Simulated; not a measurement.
CuPt: the effect of functional

Crystal: CuPt.

```
CELL_PARAMETERS angstrom
1.36230 0.78652 4.24445
-1.36230 0.78652 4.24445
0.00000 -1.57305 4.24445
ATOMIC_POSITIONS crystal
Pt 0.50000 0.50000 0.50000
Cu 0.00000 0.00000 0.00000
```

The cell comes from a database or a generator and needn't be the stable form of this composition.

Alike in all runs:

- Program: an electronic-structure code
- Task: band structure
- Potentials or basis: built-in PAW
- k mesh: 7 × 7 × 7
- Occupations: fermi-dirac, width 0.05 eV
- Spin: no spin polarisation

Question: One run gave: pressure -0.2 GPa. Which functional did it use?
A. PBEsol
B. LDA
C. r2SCAN

Answer: C.

```tsv
functional	cutoff	pressure (GPa)
LDA	420 eV	-9.5
PBEsol	420 eV	-3.8
r2SCAN	500 eV	-0.2
```

Caveats: all runs use coarse meshes; the PAW data sets come from PBE, with cores solved anew for the run's functional, which leaves a small shift of forces and pressure.

Not every run made on this cell is shown here.

Wall time of the runs with 2 atoms in the input: PBEsol band structure, 2.7 s; LDA band structure, 3 s; r2SCAN band structure, 5 s. They ran on 2 threads of Intel Xeon Platinum 8259CL (Skylake/Cascade Lake). This isn't a like-for-like benchmark. The hosts were shared, and the program was a development build.
